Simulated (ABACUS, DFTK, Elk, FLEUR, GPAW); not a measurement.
**Fitting the PBEsol energy curve of C**

```
CELL_PARAMETERS angstrom
0.00000 1.78337 1.78337
1.78337 0.00000 1.78337
1.78337 1.78337 0.00000
ATOMIC_POSITIONS crystal
C 0.75000 0.75000 0.75000
C 0.50000 0.50000 0.50000
```

The cell was scaled at fixed shape and fractions and run with ABACUS, PseudoDojo NC SR 0.4.1 PBEsol standard, plane waves, cutoff 1116 eV; PBEsol, k mesh 13 × 13 × 13 on the cell of 2 atoms, fermi-dirac occupations of 0.05 eV, no spin polarisation, no spin-orbit coupling. Energies are those that the program minimises, any entropy of the smearing included.

```csv
V (Å³/atom),energy over the lowest row (meV/atom)
5.3315,24.22
5.4450,8.88
5.5584,1.03
5.6718,0.00
5.7853,?
5.8987,15.99
6.0122,31.95
```

Fit the third-order Birch-Murnaghan form, give V0, B0 and B′, and predict the energy left open.

With y = (V0/V)^(2/3), E = E0 + (9 V0 B0/16) [(y - 1)³ B′ + (y - 1)² (6 - 4y)]. Least squares through the rows shown give V0 = 5.6328 Å³/atom, E0 = -0.37 meV, B0 = 448.9 GPa (1 eV/Å³ = 160.218 GPa) and B′ = 3.68, with a largest miss of 0.01 meV. At V = 5.7853 the form with these constants gives 5.18 meV; the run gave 5.18 meV an atom. Other set-ups at this level, from all their volumes (Å³/atom, GPa): DFTK, PseudoDojo SR PBEsol 0.4.1 standard (PBEsol): V0 5.633, B0 449; Elk, all-electron APW+lo, large basis: V0 5.612, B0 450.5; FLEUR, all-electron, FLAPW: V0 5.611, B0 450.4; GPAW, PAW data sets generated for this functional: V0 5.616, B0 450.2. Measured volume: 5.672 Å³/atom at 293.15 K (COD entry, doi:10.1021/ja01156a043), so the fit lies -0.7 % from it. Measured modulus: 443 GPa (arxiv:1701.05631), so the fit lies +1.3 % from it. The runs are for a static lattice.

The large modulus reflects diamond's network of short, directional sp³ bonds. Carbon has no p shell in its core, so its 2p orbitals are compact and overlap strongly, and any change of volume at fixed shape must stretch or compress every bond. The open energy is reproduced well, but it lies inside the fitted range and so tests interpolation, not the behaviour under strong compression.

ABACUS and DFTK, which share the pseudopotential, agree closely, while both all-electron codes give a smaller volume and a slightly higher modulus. This suggests that the offset comes mainly from the pseudopotential rather than from the plane-wave solver. The closeness to the measured volume is therefore probably helped a little by that offset, and the all-electron PBEsol values lie further below experiment. Zero-point motion, large for light atoms held by stiff bonds, would expand the lattice and soften it, moving both volume and modulus towards the measured values. The remaining differences thus can't be read directly as the error of the functional.

Wall-clock times with 2 atoms in the input, where recorded: PBEsol equation of state in GPAW, 86 s on one thread. The times give a sense of scale. The hosts were shared, so the times are rough.
